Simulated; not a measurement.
Fe (Fmmm): couplings from the magnetic force theorem

```
Fe
1.0
     0.00000   -3.45247    0.00000
     3.40015    0.00000    0.00000
     0.00000    0.00000    3.70970
Fe
4
Direct
  0.00000 0.50000 0.50000
  0.50000 0.00000 0.50000
  0.00000 0.00000 0.00000
  0.50000 0.50000 0.00000
```

Geometry: a structure from the Materials Project, repeated to hold the magnetic orders; nothing is relaxed.

Settings: PBE, 8×8×7 k mesh, Fermi–Dirac smearing of 0.1 eV. PAW means the program on its default frozen-core files. Site moments are integrated in spheres about the atoms. Start moments (μB): Fe1 1.4, Fe2 -1.4, Fe3 1.4, Fe4 -1.4.

Site moments (μB): Fe1 1.35, Fe2 -1.35, Fe3 1.35, Fe4 -1.35. Cell moment 0.00 μB.

Couplings come from the force theorem (directions of the magnetic atoms constrained, all else relaxed) on a 8×8×7 mesh, with E = −Σ J e_i·e_j over ordered pairs of unit vectors, so positive J favours parallel moments.

```tsv
pair	count	J PAW (meV)
Fe1–Fe at 2.42 Å	4	+7.59
Fe1–Fe at 2.52 Å	4	-5.66
Fe1–Fe at 2.53 Å	4	+1.59
Fe1–Fe at 3.40 Å	2	+2.65
Fe1–Fe at 3.45 Å	2	+2.15
Fe1–Fe at 3.71 Å	2	+6.38
Fe1–Fe at 4.24 Å	8	-0.72
Fe1–Fe at 4.27 Å	8	-0.82
Fe1–Fe at 4.43 Å	8	-0.70
Fe1–Fe at 4.85 Å	4	+0.06
Fe1–Fe at 5.03 Å	4	-0.53
Fe1–Fe at 5.07 Å	4	+0.76
Fe1–Fe at 5.38 Å	4	-0.05
Fe1–Fe at 5.43 Å	4	-0.49
Fe1–Fe at 5.45 Å	4	-0.41
Fe1–Fe at 5.50 Å	4	-0.23
```

The program reports that this state isn't the lowest of its own couplings.

The couplings come from one mesh, and their convergence in k wasn't tested.

They shouldn't be read as transferable Heisenberg parameters: they are taken about a state that they themselves reject, with itinerant moments.

The runs typed with the search for lower states off end where their start leads. The magnetic state is the one that this cell and start allow. It needn't be the compound's measured order, which may need a larger cell or be absent.

The run behind this (4 atoms in its input) took 4.1 min on 2 threads of AMD EPYC 9R45 (Zen 5), with a peak memory of 1 GiB. Command: `dft run input.yaml --threads 2 --pin off --max-ram 6144MiB --backend cpu --events-out ev --progress --plain --runs-dir out`. The host was shared, and the program was a development build.
